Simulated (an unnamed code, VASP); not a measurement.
## KH3O2 in VASP and in the unnamed code

```
K H O
1.0
     5.78099    0.00000    0.00000
     0.00000    5.69184    0.00000
    -2.66583    0.00000    7.41039
K H O
4 12 8
Cartesian
  2.9157 4.2979 3.1375
  1.5324 1.4520 0.5677
  0.1995 1.3940 4.2729
  1.5828 4.2399 6.8427
  5.0454 5.5522 1.8286
  -0.5973 2.7062 1.8766
  -1.9302 0.1397 5.5818
  3.7125 2.9856 5.5338
  0.9150 4.0448 1.1406
  3.5331 1.1989 2.5646
  2.2002 1.6471 6.2698
  -0.4179 4.4930 4.8458
  0.1017 4.0019 3.3979
  -1.2312 4.5359 7.1031
  3.0135 1.6900 4.0125
  4.3464 1.1560 0.3073
  1.3587 1.3880 6.7793
  4.8273 0.8058 1.7592
  3.4944 2.0401 5.4644
  -1.7121 4.8861 5.6512
  1.7565 4.3038 0.6311
  2.6916 1.4579 3.0741
  0.4236 4.2339 4.3363
  -0.3792 3.6517 1.9460
```

Alike in both runs: task electric field gradients; functional LDA; k mesh 4 × 4 × 3; occupations fermi-dirac, width 0.02 eV; no spin polarisation.

|  | VASP | unnamed code |
| --- | --- | --- |
| version | VASP 6.6.1 | unnamed code |
| potentials or method | VASP PAW LDA potentials, release 64 (K_sv, H, O) | plane-wave PAW, scalar-relativistic |
| plane-wave cutoff (eV) | 520 | 420 |
| valence electrons in the cell | 96 | 96 |

The unnamed code gave:

```
gap on the k mesh at the Fermi level (eV)                      : 4.37
pressure (GPa)                                                 : -1.3
largest component of the traceless stress (GPa)                : 0.07
rms of the force components (eV/Å)                             : 0.333
Vzz of the field gradient on the site that differs most (V/Å²) : -90.9
```

Task: Which values does VASP return?

Result: gap on the k mesh at the Fermi level (eV): 4.37; pressure (GPa): -1.1; largest component of the traceless stress (GPa): 0.07; rms of the force components (eV/Å): 0.417; Vzz of the field gradient on the site that differs most (V/Å²): -88.6.

Atom by atom the forces differ by 0.085 eV/Å (rms over components).

Caveats: an odd mesh through Γ misses points on the zone boundary, where band edges often lie. A hybrid or GW would open this gap; LDA tends to underestimate it.

How long it took:

|  | VASP | unnamed code |
| --- | --- | --- |
| wall time | not given | 24 s |
| run on | 1 core | 1 thread |
| processor | Intel Xeon Platinum 8488C (Sapphire Rapids) | Intel Xeon Platinum 8375C (Ice Lake) |
| launch command | `mpirun -np 1 vasp_std > vasp.out` | `dft run input.yaml --threads 1 --pin off --max-ram 2560MiB --backend cpu --events-out ev --progress --plain --runs-dir out` |

Each run was timed once on a host shared with other jobs, which can slow it. A run may also have computed things that aren't shown. The unnamed code was a development build. These times show the scale of the cost.
